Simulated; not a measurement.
This Al5W structure is the end of a relaxation. The cell was found from a structure generator's guess, not taken from experiment.

Theory: DFT PBE, scalar-relativistic, plane waves, PAW. Cutoff 420 eV, Γ-centred mesh, Gaussian smearing, no spin polarisation.

```
CELL_PARAMETERS angstrom
-3.77805 3.77805 2.47320
3.77805 -3.77805 2.47320
3.77805 3.77805 -2.47320
ATOMIC_POSITIONS crystal
Al 0.00000 0.32469 0.32469
Al 0.00000 0.67531 0.67531
Al 0.32469 0.00000 0.32469
Al 0.67531 0.00000 0.67531
Al 0.50000 0.50000 0.00000
W 0.00000 0.00000 0.00000
```

The zero of energy is the elements' standard structures at the same level; no fitted shifts are applied.

(1) Find its symmetry and describe it.

(2) What is its formation energy per atom?

(3) Is it a metal?

## Answers

(1) I4/mmm (No. 139). Conventional cell: a = 7.556 Å, c = 4.946 Å. Around Al on a site of symmetry m2m lie 1 W at 2.45 Å and 1 Al at 2.65 Å; Al on a site of symmetry 4/mmm is surrounded by 2 W at 2.47 Å; W has 6 Al at 2.45–2.47 Å.

(2) +0.71 eV/atom. It can't be a ground state, since the elements alone are lower.

(3) Yes, bands cross the Fermi level on the 10×10×10 mesh.

The last run used a 10×10×10 mesh for its 6-atom cell and Gaussian smearing of 0.10 eV. These runs have no spin–orbit coupling, which can matter for W. A structure relaxed within its symmetry needn't be a true minimum. Another cell of Al5W relaxed alike, in P6_322 (a Materials Project cell), lies 0.87 eV/atom lower, so this cell isn't the stable form at this level.

Wall times, where recorded: PBE single point (6 atoms), 2.6 s; PBE cell relaxation (3 runs, 6 to 12 atoms), 18 s to 3 min each. They ran on one thread of Intel Xeon Platinum 8259CL (Skylake/Cascade Lake). Launch command: `dft run input.yaml --threads 1 --pin off --max-ram 2560MiB --backend cpu --events-out ev --progress --plain --runs-dir out`. Each time covers all that its run computed. The hosts were shared, and the program was a development build.
